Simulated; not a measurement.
PbZrO₃ (Pm-3m) from a database of computed structures, relaxed with r2SCAN: it is cubic, Pm-3m (No. 221); conventional cell a = 4.160 Å, 14.39 Å³ an atom. Zr is surrounded by 6 O at 2.08 Å; Pb is surrounded by 12 O at 2.94 Å; O is surrounded by 2 Zr at 2.08 Å and 4 Pb at 2.94 Å. The primitive cell holds 5 atoms in 71.97 Å³. (Simulation; spin polarisation is off.)

Computed values: HSE06 (4×4×4) gives a least gap of 3.48 eV, direct. r2SCAN's ε∞ is 6.17.

Task: What is the density?

Result: The cell holds 1 Zr, 1 Pb, 3 O: M = 1×91.224 + 1×207.200 + 3×15.999 = 346.42 u in V = 71.97 Å³. ρ = 1.66054 × M/V = 1.66054 × 346.42/71.97 = 7.993 g/cm³, for the static r2SCAN lattice.

Task: At what wavelength does absorption set in by HSE06, excitons left aside?

Result: λ = 1239.84 eV nm/E: 356 nm for the least gap.

Task: What refractive index and reflectivity at normal incidence follow, below the gap and above the phonons?

Result: n = √6.17 = 2.484; R = ((n − 1)/(n + 1))² = (1.484/3.484)² = 18.1 % a face.

Spin-orbit coupling is left out; in compounds of Pb, Bi, Tl or Hg it can lower a gap by up to about 1 eV, split its edges or invert the bands.

The meshes of the hybrids are coarse, so their gaps aren't converged to the digits shown.

Timing: 5 timed runs behind this (inputs of 5 atoms) took 1.4 to 28 s of wall time each (median 6.2 s), on 4 threads of Arm Neoverse V2. For example: r2SCAN relaxation, 6.2 s; HSE06 single point, 28 s. This isn't a like-for-like benchmark. The hosts were shared with other jobs. The program was a development build.
